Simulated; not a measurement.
Here is a calculation.

input.yaml

```yaml
crystal:
  lattice:
    - [4.063668, 0.0, 0.0]
    - [0.0, 4.063668, 0.0]
    - [0.0, 0.0, 4.063668]
  atoms:
    - { symbol: Ba, position: [0.0, 0.0, 0.0] }
    - { symbol: Ru, position: [0.5, 0.5, 0.5] }
    - { symbol: O, position: [0.0, 0.5, 0.5] }
    - { symbol: O, position: [0.5, 0.0, 0.5] }
    - { symbol: O, position: [0.5, 0.5, 0.0] }
hamiltonian:
  xc: pbesol
  pseudopotentials: { kind: paw }
kpoints:
  mp_grid: { grid: [7, 7, 7] }
scf:
  occupations: { method: fermi_dirac, width: 0.05 }
output:
  forces: true
  stress: true
  eigenvalues: true
  write_density: true
  write_potential: true
  elf: true
  volumetric_format: npy
relax:
  f_tol: 0.01
  max_steps: 40
  cell: { stress_tol: 0.05, p_target: 20.0 }
```

Potentials or basis: built-in PAW.

Launch:

```sh
$ dft run input.yaml --threads 2 --pin off --max-ram 5632MiB --backend cpu --events-out ev --progress --plain --runs-dir out
```

(1) Predict the relaxed volume.

(2) Estimate the band gap on the k mesh.

(3) What does it give for the relaxed cell?

## Answers

(1) 11.46 Å³/atom.

(2) none (metal or under the smearing width).

(3) a = 3.855 Å, b = 3.855 Å, c = 3.855 Å, α = 90.00°, β = 90.00°, γ = 90.00°.

Caveat: the pressure holds a Pulay correction of +0.7 GPa for the finite cutoff; the PAW data sets come from PBE, with cores solved anew for the run's functional, which leaves a small shift of forces and pressure.
